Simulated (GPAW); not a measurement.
# ScAs (Fm-3m) in GPAW: settings compared

One crystal, ScAs, is run at these levels: PBE+D4, PBEsol+D3(BJ), PBEsol+D4, RPBE+D3(BJ); tasks: relaxation of cell and atoms.

All numbers are computed with GPAW 26.7.0; they aren't measurements. Logs are shortened: lines on timing, memory, paths and dates and some standing lists are left out, and cuts for length are marked. The log counts tension as positive stress, the text compression.

### 1 The structure

It takes space group Fm-3m (No. 225, cubic). The conventional cell has a = 5.464 Å, b = 5.464 Å, c = 5.464 Å, α = 90.00°, β = 90.00°, γ = 90.00°. As (site symmetry m-3m) is surrounded by 6 Sc at 2.73 Å. Around Sc (site symmetry m-3m) lie 6 As at 2.73 Å.

### 2 Relaxation of cell and atoms, PBE+D4

The input, run.py:

```python
from ase.calculators.mixing import SumCalculator
from ase.filters import FrechetCellFilter
from ase.io import read, write
from ase.optimize import BFGS
from dftd4.ase import DFTD4
from gpaw import GPAW, PW

atoms = read('ScAs.xyz')

calc = GPAW(mode=PW(600),
            xc='PBE',
            kpts={'size': (8, 8, 8), 'gamma': True},
            occupations={'name': 'fermi-dirac', 'width': 0.05},
            nbands=18,
            convergence={'density': 1e-05, 'forces': 0.0001},
            maxiter=150,
            txt='gpaw.txt')
atoms.calc = SumCalculator([calc, DFTD4(method='pbe')])
opt = BFGS(FrechetCellFilter(atoms), trajectory='relax.traj', logfile='-')
done = opt.run(fmax=0.02, steps=60)
calc.write('gs.gpw')
write('result.traj', atoms)
print('Converged:', done)
print('Cell:', atoms.cell.cellpar().round(4))
print('Volume:', round(atoms.get_volume(), 4))
print(atoms.get_scaled_positions().round(5))
```

The input, ScAs.xyz:

```xyz
2
Lattice="0.0000000000 2.7320000000 2.7320000000 2.7320000000 0.0000000000 2.7320000000 2.7320000000 2.7320000000 0.0000000000" Properties=species:S:1:pos:R:3 pbc="T T T"
As     2.7320000000      2.7320000000      2.7320000000
Sc     0.0000000000      0.0000000000      0.0000000000
```

Potentials or basis: GPAW PAW data sets (gpaw-data 1.2.1), pw.

Launch:

```console
> OMP_NUM_THREADS=1 python run.py
```

gpaw.txt:

```text
__  _  _
 | _ |_)|_||  |
 |__||  | ||/\| - 26.7.0

Input parameters:
  mode=PW(ecut=600.0),
  convergence={'density': 1e-05, 'forces': 0.0001},
  kpts=MonkhorstPack(size=(8, 8, 8), gamma=True),
  maxiter=150,
  nbands=18,
  occupations=Occupations(name='fermi-dirac', width=0.05),
  xc=XC(name='PBE')

Diagonalizing LCAO Hamiltonian
Converting LCAO to pw mode

                As

       Sc

Atoms  # Å, Bohr magnetons
|   | symbol |        x |        y |        z |    initial magnetic moments |
|---|--------|----------|----------|----------|-----------------------------|
| 0 |     As | 2.732000 | 2.732000 | 2.732000 | ( 0.0000,  0.0000,  0.0000) |
| 1 |     Sc | 0.000000 | 0.000000 | 0.000000 | ( 0.0000,  0.0000,  0.0000) |

Unit cell  # Å
| periodic |        x |        y |        z |  lengths |    angles |
|----------|----------|----------|----------|----------|-----------|
|      yes | 0.000000 | 2.732000 | 2.732000 | 3.863631 | 60.000000 |
|      yes | 2.732000 | 0.000000 | 2.732000 | 3.863631 | 60.000000 |
|      yes | 2.732000 | 2.732000 | 0.000000 | 3.863631 | 60.000000 |

Number of symmetries: 48
Symmetry operations  # r_c * U_cc + t_c -> r_c
|    | kind |            matrix            |
|----|------|------------------------------|
|  0 |  σ   |  1, 0, 0,  1, 0,-1,  1,-1, 0 |
|  1 |  C2  |  1, 0, 0,  1,-1, 0,  1, 0,-1 |
|  2 |  E   |  1, 0, 0,  0, 1, 0,  0, 0, 1 |
|  3 |  σ   |  1, 0, 0,  0, 0, 1,  0, 1, 0 |
|  4 |  C4  |  1, 0,-1,  1, 0, 0,  1,-1, 0 |
|  5 |  S6  |  1, 0,-1,  1,-1, 0,  1, 0, 0 |
|  6 |  σ   |  1, 0,-1,  0, 1,-1,  0, 0,-1 |
|  7 |  C3  |  1, 0,-1,  0, 0,-1,  0, 1,-1 |
|  8 |  S6  |  1,-1, 0,  1, 0, 0,  1, 0,-1 |
|  9 |  C4  |  1,-1, 0,  1, 0,-1,  1, 0, 0 |
| 10 |  C3  |  1,-1, 0,  0,-1, 1,  0,-1, 0 |
| 11 |  σ   |  1,-1, 0,  0,-1, 0,  0,-1, 1 |
| 12 |  σ   |  0, 1, 0,  1, 0, 0,  0, 0, 1 |
| 13 |  C4  |  0, 1, 0,  0, 1,-1, -1, 1, 0 |
| 14 |  C3  |  0, 1, 0,  0, 0, 1,  1, 0, 0 |
| 15 |  S6  |  0, 1, 0, -1, 1, 0,  0, 1,-1 |
| 16 |  C2  |  0, 1,-1,  1, 0,-1,  0, 0,-1 |
| 17 |  σ   |  0, 1,-1,  0, 1, 0, -1, 1, 0 |
| 18 |  S4  |  0, 1,-1,  0, 0,-1,  1, 0,-1 |
| 19 |  C4  |  0, 1,-1, -1, 1, 0,  0, 1, 0 |
| 20 |  C3  |  0, 0, 1,  1, 0, 0,  0, 1, 0 |
| 21 |  σ   |  0, 0, 1,  0, 1, 0,  1, 0, 0 |
| 22 |  S6  |  0, 0, 1,  0,-1, 1, -1, 0, 1 |
| 23 |  C4  |  0, 0, 1, -1, 0, 1,  0,-1, 1 |
| 24 |  S4  |  0, 0,-1,  1, 0,-1,  0, 1,-1 |
| 25 |  C3  |  0, 0,-1,  0, 1,-1,  1, 0,-1 |
| 26 |  C2  |  0, 0,-1,  0,-1, 0, -1, 0, 0 |
| 27 |  S6  |  0, 0,-1, -1, 0, 0,  0,-1, 0 |
| 28 |  S4  |  0,-1, 1,  1,-1, 0,  0,-1, 0 |
| 29 |  C4  |  0,-1, 1,  0, 0, 1, -1, 0, 1 |
| 30 |  C2  |  0,-1, 1,  0,-1, 0,  1,-1, 0 |
| 31 |  σ   |  0,-1, 1, -1, 0, 1,  0, 0, 1 |
| 32 |  C3  |  0,-1, 0,  1,-1, 0,  0,-1, 1 |
| 33 |  S6  |  0,-1, 0,  0, 0,-1, -1, 0, 0 |
| 34 |  S4  |  0,-1, 0,  0,-1, 1,  1,-1, 0 |
| 35 |  C2  |  0,-1, 0, -1, 0, 0,  0, 0,-1 |
| 36 |  C2  | -1, 1, 0,  0, 1, 0,  0, 1,-1 |
| 37 |  S6  | -1, 1, 0,  0, 1,-1,  0, 1, 0 |
| 38 |  S4  | -1, 1, 0, -1, 0, 1, -1, 0, 0 |
| 39 |  C3  | -1, 1, 0, -1, 0, 0, -1, 0, 1 |
| 40 |  S6  | -1, 0, 1,  0, 0, 1,  0,-1, 1 |
| 41 |  C2  | -1, 0, 1,  0,-1, 1,  0, 0, 1 |
| 42 |  C3  | -1, 0, 1, -1, 1, 0, -1, 0, 0 |
| 43 |  S4  | -1, 0, 1, -1, 0, 0, -1, 1, 0 |
| 44 |  C2  | -1, 0, 0,  0, 0,-1,  0,-1, 0 |
| 45 |  i   | -1, 0, 0,  0,-1, 0,  0, 0,-1 |
| 46 |  σ   | -1, 0, 0, -1, 1, 0, -1, 0, 1 |
| 47 |  C2  | -1, 0, 0, -1, 0, 1, -1, 1, 0 |

BZ-sampling:
  Number of BZ points: 512
  Number of IBZ points: 29

  Monkhorst-Pack size: [8, 8, 8]
  Monkhorst-Pack shift: [0.0625, 0.0625, 0.0625]

K-points  # in reciprocal-cell coordinates
|     |                                coordinates |     weight |
|-----|--------------------------------------------|------------|
|   0 | (  0.00000000,   0.00000000,   0.00000000) | 0.00195312 |
|   1 | (  0.12500000,   0.12500000,   0.00000000) | 0.01171875 |
|   2 | (  0.12500000,   0.12500000,   0.12500000) | 0.01562500 |
|   3 | (  0.25000000,   0.12500000,   0.12500000) | 0.02343750 |
|   4 | (  0.25000000,   0.25000000,   0.00000000) | 0.01171875 |
|   5 | (  0.25000000,   0.25000000,   0.12500000) | 0.04687500 |
|   6 | (  0.25000000,   0.25000000,   0.25000000) | 0.01562500 |
|   7 | (  0.37500000,   0.25000000,  -0.37500000) | 0.04687500 |
|   8 | (  0.37500000,   0.25000000,   0.12500000) | 0.04687500 |
|   9 | (  0.37500000,   0.25000000,   0.25000000) | 0.04687500 |
| ... |                                            |            |
|  28 | (  0.50000000,   0.50000000,   0.50000000) | 0.00781250 |
[... 162 lines left out ...]
No gap
No difference between direct/indirect transitions

Stress tensor  # eV/Ang^3
|         x |         y |         z |
|-----------|-----------|-----------|
| -0.005771 |  0.000000 |  0.000000 |
|  0.000000 | -0.005771 |  0.000000 |
|  0.000000 |  0.000000 | -0.005771 |

Forces  # eV/Ang
|       x |       y |       z |
|---------|---------|---------|
| 0.00000 | 0.00000 | 0.00000 |  # As   0
| 0.00000 | 0.00000 | 0.00000 |  # Sc   1

Diagonalizing LCAO Hamiltonian
Converting LCAO to pw mode

                As

       Sc

Atoms  # Å, Bohr magnetons
|   | symbol |         x |        y |        z |    initial magnetic moments |
|---|--------|-----------|----------|----------|-----------------------------|
| 0 |     As |  2.726975 | 2.726975 | 2.726975 | ( 0.0000,  0.0000,  0.0000) |
| 1 |     Sc | -0.000000 | 0.000000 | 0.000000 | ( 0.0000,  0.0000,  0.0000) |

Unit cell  # Å
| periodic |        x |        y |        z |  lengths |    angles |
|----------|----------|----------|----------|----------|-----------|
|      yes | 0.000000 | 2.726975 | 2.726975 | 3.856525 | 59.999999 |
|      yes | 2.726975 | 0.000000 | 2.726975 | 3.856525 | 59.999999 |
|      yes | 2.726975 | 2.726975 | 0.000000 | 3.856525 | 59.999999 |

Number of symmetries: 12
Symmetry operations  # r_c * U_cc + t_c -> r_c
|    | kind |            matrix            |
|----|------|------------------------------|
|  0 |  E   |  1, 0, 0,  0, 1, 0,  0, 0, 1 |
|  1 |  σ   |  1, 0, 0,  0, 0, 1,  0, 1, 0 |
|  2 |  σ   |  0, 1, 0,  1, 0, 0,  0, 0, 1 |
|  3 |  C3  |  0, 1, 0,  0, 0, 1,  1, 0, 0 |
|  4 |  C3  |  0, 0, 1,  1, 0, 0,  0, 1, 0 |
|  5 |  σ   |  0, 0, 1,  0, 1, 0,  1, 0, 0 |
|  6 |  C2  |  0, 0,-1,  0,-1, 0, -1, 0, 0 |
|  7 |  S6  |  0, 0,-1, -1, 0, 0,  0,-1, 0 |
|  8 |  S6  |  0,-1, 0,  0, 0,-1, -1, 0, 0 |
|  9 |  C2  |  0,-1, 0, -1, 0, 0,  0, 0,-1 |
| 10 |  C2  | -1, 0, 0,  0, 0,-1,  0,-1, 0 |
| 11 |  i   | -1, 0, 0,  0,-1, 0,  0, 0,-1 |
[... 185 lines left out ...]
No gap
No difference between direct/indirect transitions

Stress tensor  # eV/Ang^3
|         x |         y |         z |
|-----------|-----------|-----------|
| -0.008897 |  0.000000 |  0.000000 |
|  0.000000 | -0.008897 |  0.000000 |
|  0.000000 |  0.000000 | -0.008897 |

Forces  # eV/Ang
|        x |       y |        z |
|----------|---------|----------|
|  0.00000 | 0.00000 |  0.00000 |  # As   0
| -0.00000 | 0.00000 | -0.00000 |  # Sc   1

Interpolating wave functions to new cell

               As

       Sc

Atoms  # Å, Bohr magnetons
|   | symbol |        x |         y |         z |    initial magnetic moments |
|---|--------|----------|-----------|-----------|-----------------------------|
| 0 |     As | 2.710872 |  2.710872 |  2.710872 | ( 0.0000,  0.0000,  0.0000) |
| 1 |     Sc | 0.000000 | -0.000000 | -0.000000 | ( 0.0000,  0.0000,  0.0000) |

Unit cell  # Å
| periodic |        x |        y |        z |  lengths |    angles |
|----------|----------|----------|----------|----------|-----------|
|      yes | 0.000000 | 2.710872 | 2.710872 | 3.833752 | 59.999999 |
|      yes | 2.710872 | 0.000000 | 2.710872 | 3.833752 | 59.999999 |
|      yes | 2.710872 | 2.710872 | 0.000000 | 3.833752 | 59.999999 |

Number of symmetries: 12
Symmetry operations  # r_c * U_cc + t_c -> r_c
|    | kind |            matrix            |
|----|------|------------------------------|
|  0 |  E   |  1, 0, 0,  0, 1, 0,  0, 0, 1 |
|  1 |  σ   |  1, 0, 0,  0, 0, 1,  0, 1, 0 |
|  2 |  σ   |  0, 1, 0,  1, 0, 0,  0, 0, 1 |
|  3 |  C3  |  0, 1, 0,  0, 0, 1,  1, 0, 0 |
|  4 |  C3  |  0, 0, 1,  1, 0, 0,  0, 1, 0 |
|  5 |  σ   |  0, 0, 1,  0, 1, 0,  1, 0, 0 |
|  6 |  C2  |  0, 0,-1,  0,-1, 0, -1, 0, 0 |
|  7 |  S6  |  0, 0,-1, -1, 0, 0,  0,-1, 0 |
|  8 |  S6  |  0,-1, 0,  0, 0,-1, -1, 0, 0 |
|  9 |  C2  |  0,-1, 0, -1, 0, 0,  0, 0,-1 |
| 10 |  C2  | -1, 0, 0,  0, 0,-1,  0,-1, 0 |
| 11 |  i   | -1, 0, 0,  0,-1, 0,  0, 0,-1 |
[... 126 lines left out ...]
convergence criteria:
- Maximum integral of absolute [dens]ity change: 1e-05 electrons / valence electron
- Maximum change in the atomic [forces] across last 2 cycles: 0.0001 eV/Ang OR
Maximum error relative to the maximum force is below inf
- Maximum [total energy] change in last 3 cyles: 0.0005 eV / valence electron
- Maximum integral of absolute [eigenst]ate change: 4e-08 eV^2 / valence electron
maximum number of iterations: 150

SCF iterations
|iter     | |      energy | eigst |  dens |force |
|---------|-|-------------|-------|-------|------|
|iter:   1| |  -12.097725 | -0.97 |       |      |
|iter:   2| |  -12.096624 | -2.69 | -2.03 |      |
|iter:   3| |  -12.089912c| -3.30 | -2.07 |      |
|iter:   4| |  -12.089768c| -4.50 | -2.86 |      |
|iter:   5| |  -12.089771c| -5.69 | -3.29 |      |
|iter:   6| |  -12.089768c| -6.69 | -4.00 |      |
|iter:   7| |  -12.089769c| -8.23c| -4.67 |      |
|iter:   8| |  -12.089769c| -8.22c| -5.08c|      |
|iter:   9| |  -12.089769c| -9.54c| -6.32c|-24.42c|

Converged in 9 steps
Energy contributions relative to reference atoms: (reference = -82291.856721)

Energy contributions:
  Kinetic:          16.635659
  Coulomb:         -15.888822
  Zero:              0.139505
  External:          0.000000
  Xc:              -12.974756
  Entropy:          -0.002709
  Spinorbit:         0.000000
  ----------------------------
  Free energy:     -12.091123
  Extrapolated:    -12.089769

dipole moment: (-14.520060, -14.520060, -14.520060)  # |e|*Ang
[... 21 lines left out ...]
No gap
No difference between direct/indirect transitions

Stress tensor  # eV/Ang^3
|         x |         y |         z |
|-----------|-----------|-----------|
| -0.019417 |  0.000000 |  0.000000 |
|  0.000000 | -0.019417 |  0.000000 |
|  0.000000 |  0.000000 | -0.019417 |

Forces  # eV/Ang
|        x |        y |       z |
|----------|----------|---------|
|  0.00000 | -0.00000 | 0.00000 |  # As   0
| -0.00000 |  0.00000 | 0.00000 |  # Sc   1

# Writing to gs.gpw (mode='')
```

Wall time 70 s (1 thread of Arm Neoverse V2, shared host); peak memory 0.24 GiB.

Results:

| Property | Result |
| --- | --- |
| Free energy | -12.8984 eV |
| Relaxed volume | 19.92 Å³/atom |
| Relaxed cell | a = 3.834 Å, b = 3.834 Å, c = 3.834 Å, α = 60.00°, β = 60.00°, γ = 60.00° |
| Space group after relaxing (to 0.05 Å) | Fm-3m (No. 225) |
| Energy gained by relaxing | 2.9 meV/atom |
| Ionic steps | 3 |
| Pressure after relaxing | 0.0 GPa |
| Band gap on the k mesh | none (metal or under the smearing width) |
| Dispersion energy per atom | -0.404 eV |

The path:
```
step  energy change (eV)  largest force (eV/Å)  pressure (GPa)  volume (Å³)
   1              0.0000                0.0000           -2.03        40.78
   2             -0.0025                0.0000           -1.55        40.56
   3             -0.0058                0.0000            0.04        39.84
```

Final structure:
```yaml
crystal:
  lattice:
    - [0.00000, 2.71087, 2.71087]
    - [2.71087, 0.00000, 2.71087]
    - [2.71087, 2.71087, 0.00000]
  atoms:
    - { symbol: As, position: [0.50000, 0.50000, 0.50000] }
    - { symbol: Sc, position: [0.00000, 0.00000, 0.00000] }
```

Levels at points of the mesh, in eV from the Fermi level:
| k point | band 4 | band 5 | band 6 | band 7 | band 8 | band 9 | band 10 | band 11 | band 12 | band 13 |
| --- | --- | --- | --- | --- | --- | --- | --- | --- | --- | --- |
| (0.00, 0.00, 0.00) | -28.09 | -11.71 | 1.00 | 1.00 | 1.00 | 1.03 | 1.03 | 1.03 | 1.48 | 1.48 |
| (0.50, 0.00, 0.00) | -28.09 | -9.97 | -4.92 | -1.95 | -1.95 | 2.61 | 2.61 | 3.06 | 4.23 | 6.34 |
| (0.50, 0.50, 0.00) | -28.12 | -10.11 | -3.74 | -0.92 | -0.92 | -0.57 | 2.16 | 3.03 | 3.03 | 3.60 |
| (0.50, 0.50, 0.50) | -28.09 | -9.97 | -4.92 | -1.95 | -1.95 | 2.61 | 2.61 | 3.06 | 4.23 | 6.34 |

Caveat: the real-space grid changes only in steps as the cell moves; pairwise dispersion overbinds metals, which lowers pressure and volume.

(Part 1 of 2 ends here.)
